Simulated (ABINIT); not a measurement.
FeO (Wuestite) in ABINIT: the effect of functional

Crystal: FeO (Wuestite).

```
Fe O
1.0
     0.00000    2.15540    2.15540
     2.15540    0.00000    2.15540
     2.15540    2.15540    0.00000
Fe O
1 1
Direct
  0.00000 0.00000 0.00000
  0.50000 0.50000 0.50000
```

Alike in all runs:

| Quantity | Value |
| --- | --- |
| Program | ABINIT 10.8.3 (patched build) |
| Task | band structure |
| Potentials or basis | JTH PAW PBE v2.0 |
| Cutoff | 844 eV |
| k mesh | 11 × 11 × 11 |
| Occupations | fermi-dirac, width 0.05 eV |
| Spin | collinear spin, ferromagnetic start |
| Starting moments | [3.0, 0.0] μB |

Q: One run gave: pressure -15.9 GPa. Which functional did it use?
A. revPBE
B. AM05
C. WC
D. LDA
E. RPBE

A: D.

```tsv
functional	pressure (GPa)
LDA	-15.9
PBEsol	-9.2
RPBE	4.2
AM05	-9.1
revPBE	2.8
PW91	-1.7
WC	-8.7
```

Caveats: the PAW data sets were made with another functional, which shifts forces and pressure a little; a cell with one magnetic atom can't hold antiferromagnetic order, which such compounds often take.

Runs at the PBE level aren't shown here.

Cost: 7 timed runs behind this (inputs of 2 atoms) needed 96 s to 3.2 min of wall time each (median 2.5 min), on one thread of Arm Neoverse V2 or Intel Xeon 6975P-C (Granite Rapids). Of these: LDA band structure, 96 s; AM05 band structure, 3.2 min. This isn't a like-for-like benchmark. The hosts were shared, so the times are rough.
